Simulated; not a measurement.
# Density of states of Zr$_{2}$Cu

```cif
data_structure
_symmetry_space_group_name_H-M 'P 1'
_symmetry_Int_Tables_number 1
_cell_length_a 6.0375
_cell_length_b 6.0375
_cell_length_c 6.0375
_cell_angle_alpha 149.064
_cell_angle_beta 149.064
_cell_angle_gamma 44.317
_cell_volume 57.99
loop_
_atom_site_label
_atom_site_type_symbol
_atom_site_fract_x
_atom_site_fract_y
_atom_site_fract_z
_atom_site_occupancy
Zr1 Zr 0.34000 0.34000 0.00000 1
Zr2 Zr 0.66000 0.66000 0.00000 1
Cu1 Cu 0.00000 0.00000 0.00000 1
```

The runs use the primitive cell with vectors (-1.610, 1.610, 5.592), (1.610, -1.610, 5.592), (1.610, 1.610, -5.592) Å, to which the k mesh refers.

The cell comes from COD entry 1524981, which wasn't checked; take it as a given geometry.

Spin polarisation is left out, and whether a magnetic state lies lower isn't shown here.

Theory: DFT, PBE, all-electron LAPW, scalar-relativistic.

Numerical set-up: a Γ-centred 14×14×14 k mesh, Fermi–Dirac smearing of 0.05 eV, basis error target 1 meV/atom, no spin polarisation.

States per eV and cell, averaged over 0.6 eV, from -7.0 to 2.4 eV, with energies (bin centres) from the Fermi level; empty bins are left out. The partial columns, the largest 3 alone, are projections on Löwdin-orthogonalised atomic shells (those that the program's projection atoms carry: the occupied ones and, for some elements, an empty d or f shell; other empty shells have no column), summed over atoms of an element. Weights on diffuse s and p shells depend on that basis and aren't pure angular character.

```tsv
E (eV)	total	Zr 4d	Cu 3d	Zr 5s
-6.8	0.03	0.00	0.00	0.02
-6.2	0.22	0.00	0.00	0.12
-5.6	0.44	0.03	0.01	0.19
-5.0	0.58	0.09	0.02	0.20
-4.4	1.15	0.32	0.22	0.22
-3.8	4.79	0.94	3.16	0.41
-3.2	11.58	0.97	10.22	0.26
-2.6	2.01	0.59	1.05	0.26
-2.0	2.69	1.45	0.67	0.40
-1.4	3.56	2.70	0.39	0.23
-0.8	3.58	2.75	0.31	0.20
-0.2	1.28	0.91	0.06	0.10
0.4	3.60	2.70	0.14	0.23
1.0	3.29	2.89	0.07	0.08
1.6	4.43	3.99	0.13	0.09
2.2	1.92	1.62	0.06	0.10
```

Problem. Which of the resolved shells contributes most within 0.3 eV of the Fermi level?

Solution. Zr 4d, with 72 % of all states there; Zr 5s follows with 8 %.

Problem. Where is the centre of the filled Zr 4d states between -14 eV and the top of the filled states?

Solution. -1.86 eV from the Fermi level.

Timing: the run behind this (3 atoms in its input) took 3.5 min (wall time) on one thread (processor not recorded). Launch command: `dft run input.yaml --threads 1 --pin off --max-ram 3072MiB --backend cpu --events-out ev --progress --plain --runs-dir out`. The program was a development build.
